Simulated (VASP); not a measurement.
# TiSe2 (P-3m1) in VASP: notebook

One crystal, TiSe2, is run at these levels: LDA; tasks: single point.

The COD entry that gives the cell may itself be a prediction, so a difference from it is no test against experiment.

Everything below comes from runs of VASP 6.6.1. Logs are shortened: lines on timing, memory, paths and dates and some standing lists are left out, and cuts for length are marked.

## 1. Starting point

The structure is trigonal, space group P-3m1 (No. 164). Conventional cell: a = 3.536 Å, b = 3.536 Å, c = 6.004 Å, α = 90.00°, β = 90.00°, γ = 120.00°. Se (site symmetry 3m) is surrounded by 3 Ti at 2.55 Å. Ti (site symmetry -3m) has 6 Se at 2.55 Å as nearest neighbours.

## 2. Single point, LDA, spin-orbit coupling, no magnetisation

Input file INCAR:

```
SYSTEM = TiSe2
PREC     = Accurate       ! precision mode
ENCUT    = 340            ! plane-wave cutoff, eV
EDIFF    = 1E-7           ! SCF threshold, eV
ISMEAR   = 0              ! smearing method
SIGMA    = 0.02           ! smearing width, eV
LREAL    = .FALSE.        ! projectors in reciprocal space
LASPH    = .TRUE.         ! aspherical terms in the spheres
NELM     = 100            ! most SCF steps
ALGO     = Normal         ! electronic algorithm
ISIF     = 2              ! what is computed and relaxed
LWAVE    = .FALSE.        ! write WAVECAR
LCHARG   = .FALSE.        ! write CHGCAR
MAGMOM   = 0 0 0 0 0 0 0 0 0 ! initial moments
LORBIT   = 11             ! projections on sites
LSORBIT  = .TRUE.         ! spin-orbit coupling
GGA_COMPAT= .FALSE.      
LMAXMIX  = 4              ! l up to which the mixer works
GGA      = CA             ! functional
NBANDS   = 40             ! bands
```

Input file KPOINTS:

```
Automatic mesh
0
G
  8 8 4
  0 0 0
```

Input file POSCAR:

```
TiSe2
1.0
    3.5360000000      0.0000000000      0.0000000000
   -1.7680000000      3.0622658278      0.0000000000
    0.0000000000      0.0000000000      6.0040000000
Se Ti
2 1
Direct
    0.6666666667      0.3333333333      0.7448000000
    0.3333333333      0.6666666667      0.2552000000
    0.0000000000      0.0000000000      0.0000000000
```

Potentials or basis: VASP PAW LDA potentials, release 64 (Se, Ti_sv).

Run with:

```sh
cat potpaw_LDA.64/Se/POTCAR potpaw_LDA.64/Ti_sv/POTCAR > POTCAR
mpirun -np 1 vasp_ncl > vasp.out
```

OUTCAR:

```text
SYSTEM = TiSe2
   PREC = Accurate
   ENCUT = 340
   EDIFF = 1E-7
   ISMEAR = 0
   LREAL = .FALSE.
   LASPH = .TRUE.
   NELM = 100
   ISIF = 2
   LORBIT = 11
   LSORBIT = .TRUE.
   GGA = CA

 Found     35 irreducible k-points:

 Following reciprocal coordinates:
            Coordinates               Weight
  0.000000  0.000000  0.000000      1.000000
  0.125000 -0.000000  0.000000      6.000000
  0.250000 -0.000000  0.000000      6.000000
  0.375000 -0.000000  0.000000      6.000000
  0.500000 -0.000000  0.000000      3.000000
  0.125000  0.125000  0.000000      6.000000
   k-points           NKPTS =     35   k-points in BZ     NKDIM =     35   number of bands    NBANDS=     40
   number of dos      NEDOS =    301   number of ions     NIONS =      3
   total plane-waves  NPLWV =  20736
   dimension x,y,z NGX =    24 NGY =   24 NGZ =   36
   dimension x,y,z NGXF=    48 NGYF=   48 NGZF=   72
   ions per type =               2   1
   NGX,Y,Z   is equivalent  to a cutoff of  11.28, 11.28,  9.97 a.u.
   NGXF,Y,Z  is equivalent  to a cutoff of  22.57, 22.57, 19.94 a.u.
 SYSTEM =  TiSe2
   PREC   = accura    normal or accurate (medium, high low for compatibility)
   ISTART =      0    job   : 0-new  1-cont  2-samecut
   ICHARG =      2    charge: 1-file 2-atom 10-const
   ISPIN  =      1    spin polarized calculation?
   LNONCOLLINEAR =      T non collinear calculations
   LSORBIT =      T    spin-orbit coupling
   LASPH  =      T    aspherical Exc in radial PAW
   ENCUT  =  340.0 eV  24.99 Ry    5.00 a.u.   5.32  5.32  9.03*2*pi/ulx,y,z
   NELM   =    100;   NELMIN=  2; NELMDL= -5     # of ELM steps
   EDIFF  = 0.1E-06   stopping-criterion for ELM
   LREAL  =      F    real-space projection
   EDIFFG = 0.1E-05   stopping-criterion for IOM
   NSW    =      0    number of steps for IOM
   IBRION =     -1    ionic relax: 0-MD 1-quasi-New 2-CG
   NFREE  =      0    steps in history (QN), initial steepest desc. (CG)
   ISIF   =      2    stress and relaxation
   ISYM   =      2    0-nonsym 1-usesym 2-fastsym
   POTIM  = 0.5000    time-step for ionic-motion
   TEBEG  =    0.0;   TEEND  =   0.0 temperature during run
   PSTRESS=    0.0 pullay stress
   NELECT =      24.0000    total number of electrons
   NUPDOWN=      -1.0000    fix difference up-down
   EMIN   =  10.00;   EMAX   =-10.00  energy-range for DOS
   EFERMI =   0.00;   METHOD = LEGACY
   ISMEAR =     0;   SIGMA  =   0.02  broadening in eV -4-tet -1-fermi 0-gaus
   EFERMI_NEDOS =   21; number of points for ismear=-14 and -15
   IALGO  =     38    algorithm
   IMIX   =      4    mixing-type and parameters
     AMIX     =   0.40;   BMIX     =  1.00
     AMIX_MAG =   1.60;   BMIX_MAG =  1.00
  volume/ion in A,a.u.               =      21.67       146.24
  Fermi-wavevector in a.u.,A,eV,Ry     =   1.174393  2.219280 18.765127  1.379198
  Thomas-Fermi vector in A             =   2.310790
   LORBIT       =     11    0 simple, 1 ext, 2 COOP (PROOUT), +10 PAW based schemes
   GGA     = CA    functional components
   LHFCALC =     F    Hartree Fock is set to
   AEXX    =    0.0000 exact exchange contribution
   IVDW    =     0    specifies the selected vdW correction
   LEPSILON=     F    determine dielectric tensor
   LRPA    =     F    only Hartree local field effects (RPA)
 Gauss-broadening in eV      SIGMA  =   0.02
  energy-cutoff  :      340.00
  volume of cell :       65.01
 maximum number of plane-waves:      1884
 NGX is ok and might be reduce to    24
   NGX = 11   NGY = 11   NGZ = 19

 number of electron      24.0000014 magnetization       0.0000000     -0.0000000     -0.0000000

 number of electron      24.0000014 magnetization       0.0000000      0.0000000      0.0000000

 number of electron      24.0000014 magnetization       0.0000000      0.0000000     -0.0000000

 number of electron      24.0000014 magnetization      -0.0000000     -0.0000000     -0.0000000

 Free energy of the ion-electron system (eV)
  ---------------------------------------------------
  ext. energy  EPLUGINS =         0.00000000
  ---------------------------------------------------
  free energy    TOTEN  =       -20.32057048 eV

  energy without entropy =      -20.32004427  energy(sigma->0) =      -20.32030738

 E-fermi :   4.7265     XC(G=0): -10.2956

 val. band max:        4.7222506822   @ k =   0.3750  -0.0000   0.5000
 cond. band min:       4.7307024302   @ k =   0.5000  -0.0000   0.2500
 fundamental gap:      0.0084517480
 Fermi energy:         4.7264612563

 k-point     1 :       0.0000    0.0000    0.0000
  band No.  band energies     occupation
      1     -52.1086      1.00000
      2     -52.1086      1.00000
      3     -29.1750      1.00000
      4     -29.1750      1.00000
      5     -28.5240      1.00000
      6     -28.5240      1.00000
[... 28 lines left out ...]
     35      10.3185      0.00000
     36      10.3185      0.00000

 k-point     2 :       0.1250   -0.0000    0.0000
  band No.  band energies     occupation
      1     -52.1077      1.00000
      2     -52.1077      1.00000
      3     -29.1795      1.00000
      4     -29.1795      1.00000
      5     -28.5280      1.00000
      6     -28.5280      1.00000
[... 28 lines left out ...]
     35      11.2271      0.00000
     36      11.2271      0.00000
[... 115 lines left out ...]
     35      10.8958      0.00000
     36      10.8958      0.00000

 k-point     6 :       0.1250    0.1250    0.0000
  band No.  band energies     occupation
      1     -52.1057      1.00000
      2     -52.1057      1.00000
      3     -29.1872      1.00000
      4     -29.1872      1.00000
      5     -28.5425      1.00000
      6     -28.5425      1.00000
[... 28 lines left out ...]
     35      12.3353      0.00000
     36      12.3353      0.00000

 [... further k-points ...]

 [bands above 36 left out]

------------------------ aborting loop because EDIFF is reached ----------------------------------------

  FORCE on cell =-STRESS in cart. coord.  units (eV):
  Direction    XX          YY          ZZ          XY          YZ          ZX
  --------------------------------------------------------------------------------------
  -------------------------------------------------------------------------------------
  Total       -2.0865414     -2.0865414     -1.6214921     -0.0000000      0.0000000      0.0000000
  in kB      -51.4211475    -51.4211475    -39.9603772     -0.0000000      0.0000000      0.0000000
  external PRESSURE =     -47.6008907 kB  Pullay stress =       0.0000000 kB

 VOLUME and BASIS-vectors are now :
 -----------------------------------------------------------------------------
  energy-cutoff  :      340.00
  volume of cell :       65.01
      direct lattice vectors                 reciprocal lattice vectors
     3.536000000  0.000000000  0.000000000     0.282805430  0.163277791  0.000000000
    -1.768000000  3.062265828  0.000000000     0.000000000  0.326555582  0.000000000
     0.000000000  0.000000000  6.004000000     0.000000000  0.000000000  0.166555630

 POSITION                                       TOTAL-FORCE (eV/Angst)
 -----------------------------------------------------------------------------------
      1.76800      1.02076      4.47178        -0.000000      0.000000      0.223697
     -0.00000      2.04151      1.53222         0.000000      0.000000     -0.223697
      0.00000      0.00000      0.00000        -0.000000      0.000000      0.000000
 -----------------------------------------------------------------------------------
    total drift:                                0.000000     -0.000000      0.000000

  FREE ENERGIE OF THE ION-ELECTRON SYSTEM (eV)
  ---------------------------------------------------
  free  energy   TOTEN  =       -20.3205704769 eV

  energy  without entropy=      -20.3200442740  energy(sigma->0) =      -20.32030738

 Spin-Orbit-Coupling matrix elements

 Ion:    1  E_soc:     -0.0445675
 l=   1
     0.0000000    -0.0075970    -0.0070987
    -0.0075970     0.0000000    -0.0075970
    -0.0070987    -0.0075970     0.0000000
 l=   2
     0.0000000    -0.0000001     0.0000000    -0.0000001     0.0000009
    -0.0000001     0.0000000     0.0000023     0.0000038    -0.0000001
     0.0000000     0.0000023     0.0000000     0.0000023     0.0000000
    -0.0000001     0.0000038     0.0000023     0.0000000    -0.0000001
     0.0000009    -0.0000001     0.0000000    -0.0000001     0.0000000
 l=   3
     0.0000000     0.0000000     0.0000000     0.0000000     0.0000000     0.0000000     0.0000000
     0.0000000     0.0000000     0.0000000     0.0000000     0.0000000     0.0000000     0.0000000
     0.0000000     0.0000000     0.0000000     0.0000000     0.0000000     0.0000000     0.0000000
     0.0000000     0.0000000     0.0000000     0.0000000     0.0000000     0.0000000     0.0000000
     0.0000000     0.0000000     0.0000000     0.0000000     0.0000000     0.0000000     0.0000000
     0.0000000     0.0000000     0.0000000     0.0000000     0.0000000     0.0000000     0.0000000
     0.0000000     0.0000000     0.0000000     0.0000000     0.0000000     0.0000000     0.0000000

 Ion:    2  E_soc:     -0.0445675
 l=   1
     0.0000000    -0.0075970    -0.0070987
    -0.0075970     0.0000000    -0.0075970
    -0.0070987    -0.0075970     0.0000000
 l=   2
     0.0000000    -0.0000001     0.0000000    -0.0000001     0.0000009
    -0.0000001     0.0000000     0.0000023     0.0000038    -0.0000001
     0.0000000     0.0000023     0.0000000     0.0000023     0.0000000
    -0.0000001     0.0000038     0.0000023     0.0000000    -0.0000001
     0.0000009    -0.0000001     0.0000000    -0.0000001     0.0000000
 l=   3
     0.0000000     0.0000000     0.0000000     0.0000000     0.0000000     0.0000000     0.0000000
     0.0000000     0.0000000     0.0000000     0.0000000     0.0000000     0.0000000     0.0000000
     0.0000000     0.0000000     0.0000000     0.0000000     0.0000000     0.0000000     0.0000000
     0.0000000     0.0000000     0.0000000     0.0000000     0.0000000     0.0000000     0.0000000
     0.0000000     0.0000000     0.0000000     0.0000000     0.0000000     0.0000000     0.0000000
     0.0000000     0.0000000     0.0000000     0.0000000     0.0000000     0.0000000     0.0000000
     0.0000000     0.0000000     0.0000000     0.0000000     0.0000000     0.0000000     0.0000000

 Ion:    3  E_soc:     -0.0127094
 l=   1
     0.0000000    -0.0018376    -0.0018167
    -0.0018376     0.0000000    -0.0018376
    -0.0018167    -0.0018376     0.0000000
 l=   2
     0.0000000    -0.0000793     0.0000000    -0.0000793    -0.0001389
    -0.0000793     0.0000000    -0.0001303    -0.0001462    -0.0000793
     0.0000000    -0.0001303     0.0000000    -0.0001303     0.0000000
    -0.0000793    -0.0001462    -0.0001303     0.0000000    -0.0000793
    -0.0001389    -0.0000793     0.0000000    -0.0000793     0.0000000
 l=   3
     0.0000000     0.0000000     0.0000000     0.0000000     0.0000000     0.0000000     0.0000000
     0.0000000     0.0000000     0.0000000     0.0000000     0.0000000     0.0000000     0.0000000
     0.0000000     0.0000000     0.0000000     0.0000000     0.0000000     0.0000000     0.0000000
     0.0000000     0.0000000     0.0000000     0.0000000     0.0000000     0.0000000     0.0000000
     0.0000000     0.0000000     0.0000000     0.0000000     0.0000000     0.0000000     0.0000000
     0.0000000     0.0000000     0.0000000     0.0000000     0.0000000     0.0000000     0.0000000
     0.0000000     0.0000000     0.0000000     0.0000000     0.0000000     0.0000000     0.0000000

 total charge

# of ion       s       p       d       tot
------------------------------------------
    1        1.476   2.342   0.035   3.854
    2        1.476   2.342   0.035   3.854
    3        2.178   6.159   1.863  10.200
--------------------------------------------------
tot          5.130  10.843   1.934  17.907

 magnetization (x)

# of ion       s       p       d       tot
------------------------------------------
    1        0.000  -0.000   0.000  -0.000
    2        0.000  -0.000   0.000  -0.000
    3       -0.000   0.000   0.000  -0.000
--------------------------------------------------
tot         -0.000  -0.000   0.000  -0.000

 magnetization (y)

# of ion       s       p       d       tot
------------------------------------------
    1        0.000   0.000   0.000   0.000
    2        0.000   0.000   0.000   0.000
    3        0.000   0.000   0.000   0.000
--------------------------------------------------
tot          0.000   0.000   0.000   0.000

 magnetization (z)

# of ion       s       p       d       tot
------------------------------------------
    1        0.000   0.000   0.000   0.000
    2        0.000   0.000   0.000   0.000
    3        0.000   0.000   0.000   0.000
--------------------------------------------------
tot          0.000   0.000   0.000   0.000
```

It took 50 s on 1 thread of Intel Xeon 6975P-C (Granite Rapids), shared host; peak memory 0.24 GiB.

These settings aren't checked as converged: the numbers below hold their error.

What came out:

```yaml
Free_energy: -20.3206 eV
Pressure: -4.8 GPa
Largest_force: 0.224 eV/Å
Valence_electrons_inside_the_program's_atomic_spheres: Se 3.85; Ti 10.20
```

Caveat: the cutoff is under 1.25 times the usual one of these potentials, so pressure, stress and relaxed cells hold a basis-set (Pulay) error.

## 3. Single point, LDA, spin-orbit coupling, no magnetisation

Edit INCAR of step 2 so:

```diff
@@ -2,3 +2,3 @@
 PREC     = Accurate       ! precision mode
-ENCUT    = 340            ! plane-wave cutoff, eV
+ENCUT    = 280            ! plane-wave cutoff, eV
 EDIFF    = 1E-7           ! SCF threshold, eV
```

Input file KPOINTS:

```
Automatic mesh
0
G
  9 9 5
  0 0 0
```

POSCAR is that of step 2.

Potentials or basis: VASP PAW LDA potentials, release 64 (Se, Ti_sv).

Run with:

```sh
cat potpaw_LDA.64/Se/POTCAR potpaw_LDA.64/Ti_sv/POTCAR > POTCAR
mpirun -np 1 vasp_ncl > vasp.out
```

Wall time 61 s (1 thread of Intel Xeon 6975P-C (Granite Rapids), shared host); peak memory 0.22 GiB.

The run converged, but some of its settings lie outside the range that counts as converged, so its numbers aren't taken as properties of the crystal.

What came out:

| Item | Value |
| --- | --- |
| Free energy | -20.3213 eV |
| Largest force | 0.227 eV/Å |
| Valence electrons inside the program's atomic spheres | Se 3.85; Ti 10.20 |

Caveat: the cutoff is under 1.25 times the usual one of these potentials, so pressure, stress and relaxed cells hold a basis-set (Pulay) error.

## 4. Single point, LDA, spin-orbit coupling, no magnetisation

Edit INCAR of step 3 so:

```diff
@@ -2,4 +2,4 @@
 PREC     = Accurate       ! precision mode
-ENCUT    = 280            ! plane-wave cutoff, eV
-EDIFF    = 1E-7           ! SCF threshold, eV
+ENCUT    = 400            ! plane-wave cutoff, eV
+EDIFF    = 0.001          ! SCF threshold, eV
 ISMEAR   = 0              ! smearing method
```

Input file KPOINTS:

```
Automatic mesh
0
G
  8 8 4
  0 0 0
```

POSCAR is that of step 3.

Run with:

```sh
cat potpaw_LDA.64/Se/POTCAR potpaw_LDA.64/Ti_sv/POTCAR > POTCAR
mpirun -np 1 vasp_ncl > vasp.out
```

It took 39 s on 1 thread of Intel Xeon 6975P-C (Granite Rapids), shared host; peak memory 0.25 GiB.

These settings aren't checked as converged: the numbers below hold their error.

What came out:

- Free energy: -20.3229 eV
- Pressure: -4.9 GPa
- Largest force: 0.238 eV/Å
- Valence electrons inside the program's atomic spheres: Se 3.86; Ti 10.20

## 5. The reference run

An earlier run on the cell as given: functional PBE; potentials or basis VASP PAW PBE potentials, release 64 (Se, Ti_sv); cutoff 520 eV; k mesh 9 × 9 × 5; occupations fermi-dirac, width 0.05 eV; no spin polarisation.

* Pressure: 1.6 GPa
* Largest force: 0.089 eV/Å
* Band gap on the k mesh: none (metal or under the smearing width)
